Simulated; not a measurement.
Bi: the effect of functional

Crystal: Bi.

```
CELL_PARAMETERS angstrom
2.26750 1.30914 3.93800
-2.26750 1.30914 3.93800
0.00000 -2.61828 3.93800
ATOMIC_POSITIONS crystal
Bi 0.76600 0.76600 0.76600
Bi 0.23400 0.23400 0.23400
```

Alike in all runs:

- Program: an electronic-structure code
- Task: band structure
- Potentials or basis: all-electron LAPW, scalar-relativistic
- Cutoff: 214 eV (chosen from the basis error)
- Basis error allowed: 0.001 eV/atom
- k mesh: 7 × 7 × 7
- Occupations: fermi-dirac, width 0.05 eV
- Spin: no spin polarisation

| functional | pressure (GPa) | largest force (eV/Å) |
| --- | --- | --- |
| LDA | ? | ? |
| PBEsol | -0.3 | 0.13 |
| r2SCAN | 1.2 | 0.02 |

What does the run with functional LDA give?

Pressure -1.6 GPa; largest force 0.05 eV/Å.

Runs at the PBE level aren't shown here.

Run times: 3 timed runs behind this (inputs of 2 atoms) took 51 to 57 s of wall time each, on one thread of Intel Xeon at 2.5 GHz (Skylake/Cascade Lake). The hosts were shared, so the times are rough. The program was a development build.
